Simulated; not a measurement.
ZrSiO4 (Zircon) under changes of volume

One of the cells (10.880 Å³/atom); the others are scaled copies at fixed shape and fractional positions:

```
CELL_PARAMETERS angstrom
-3.30350 3.30350 2.99100
3.30350 -3.30350 2.99100
3.30350 3.30350 -2.99100
ATOMIC_POSITIONS crystal
Zr 0.00000 0.00000 0.00000
Zr 0.75000 0.25000 0.50000
Si 0.50000 0.50000 0.00000
Si 0.25000 0.75000 0.50000
O 0.67970 0.49580 0.81610
O 0.24580 0.92970 0.31610
O 0.67970 0.86360 0.18390
O 0.61360 0.92970 0.68390
O 0.07030 0.38640 0.31610
O 0.50420 0.32030 0.18390
O 0.07030 0.75420 0.68390
O 0.13640 0.32030 0.81610
```

```yaml
Program: an electronic-structure code
Functional: PBE
Potentials_or_basis: all-electron LAPW, scalar-relativistic
Cutoff: 547 eV (chosen from the basis error)
Basis_error_allowed: 0.001 eV/atom
k_mesh: 6 × 6 × 6
Occupations: fermi-dirac, width 0.05 eV
Spin: no spin polarisation
```

```csv
volume (Å³/atom),energy over the lowest point (meV/atom),pressure (GPa),gap on the mesh (eV),largest force (eV/Å)
10.228,?,?,?,?
10.445,38.49,17.9,4.95,0.722
10.663,18.30,12.0,4.84,0.517
10.880,5.72,6.7,4.74,0.325
11.098,0.00,1.9,4.64,0.147
11.316,0.49,-2.5,4.54,0.046
11.533,6.58,-6.4,4.44,0.188
```

What does the run at 10.228 Å³/atom give?

Energy over the lowest point 67.09 meV/atom; pressure 24.4 GPa; gap on the mesh 5.06 eV; largest force 0.942 eV/Å.

Worked out: A Birch-Murnaghan fit of order 3 (a polynomial in V^(-2/3)) to the other rows has its minimum at 11.19 Å³/atom with B0 = V·E''(V) = 225 GPa and B' = 4.1 at fixed shape and positions, which overstates the stiffness. It gives 66.97 meV/atom at 10.228 Å³/atom, against the run's 67.09, and -dE/dV = 24.3 GPa, against 24.4. A straight line through the other rows of the gap, of slope -5.12 eV per unit of ln V, extrapolates to 5.06 eV, against the run's 5.06.

Energies are extrapolated to zero smearing.

A mesh can miss the band edges. Spin-orbit coupling on Zr is left out.

Timing: 7 timed runs behind this (PBE single point; inputs of 12 atoms) needed 69 to 87 s of wall time each (median 70 s), on 8 threads of Intel Xeon at 2.5 GHz (Skylake/Cascade Lake). Launch command: `dft run input.yaml --threads 8 --pin off --max-ram 24576MiB --backend cpu --events-out ev --progress --plain --runs-dir out`. The hosts were shared with other jobs. The program was a development build.
